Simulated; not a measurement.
Runs of the program on BaH2. It takes space group P6_3/mmc (No. 194, hexagonal). The conventional cell has a = 4.462 Å, b = 4.462 Å, c = 6.055 Å, α = 90.00°, β = 90.00°, γ = 120.00°. Ba (site symmetry -6m2) is surrounded by 3 H at 2.58 Å. Around H (site symmetry -3m) lie 6 Ba at 2.99 Å and 8 H at 2.99 to 3.03 Å. H (site symmetry -6m2) is surrounded by 3 Ba at 2.58 Å. The cell comes from a database or a generator and needn't be the stable form of this composition.

| level | gap on the mesh (eV) | pressure (GPa) | relaxed volume (Å³/atom) |
| --- | --- | --- | --- |
| revPBE+D4 | 2.18 | 0.0 | 16.28 |
| BLYP+D4 | 2.27 | 0.0 | (b) |
| revPBE+D3(BJ) | 2.19 | 0.0 | 16.47 |
| BLYP+D3(BJ) | (a) | 0.0 | 16.54 |

Alike in all rows: task relaxation of cell and atoms; potentials or basis built-in PAW; no spin polarisation; cell relaxed; k mesh 7 × 7 × 5; cutoff (eV) 420; smearing fermi-dirac 0.05 eV.

Fill in the values left out.

(a) 2.32; (b) 16.77.

Caveats: odd divisions of the mesh miss points on the zone boundary, where band edges often lie, so the gap on the mesh can be too wide; the plane-wave basis is chosen anew once the cell has moved, so the energies of steps on either side of that aren't comparable; spin-orbit coupling is left out, which moves the levels of the heavy elements; the PAW data sets come from PBE, with cores solved anew for the run's functional, which leaves a small shift of forces and pressure.

A k mesh can miss the band edges, and the runs leave out spin-orbit coupling on Ba.

Runs at the PBE level aren't shown here.

Wall time of the runs with 6 atoms in the input: revPBE+D3(BJ) cell relaxation, 8 s; BLYP+D4 cell relaxation, 8.5 s; BLYP+D3(BJ) cell relaxation, 9.3 s; revPBE+D4 cell relaxation, 10 s. They ran on 2 threads of Arm Neoverse V1. Launch command: `dft run input.yaml --threads 2 --pin off --max-ram 5632MiB --backend cpu --events-out ev --progress --plain --runs-dir out`. Each time covers all that its run computed. The hosts were shared, and the program was a development build.
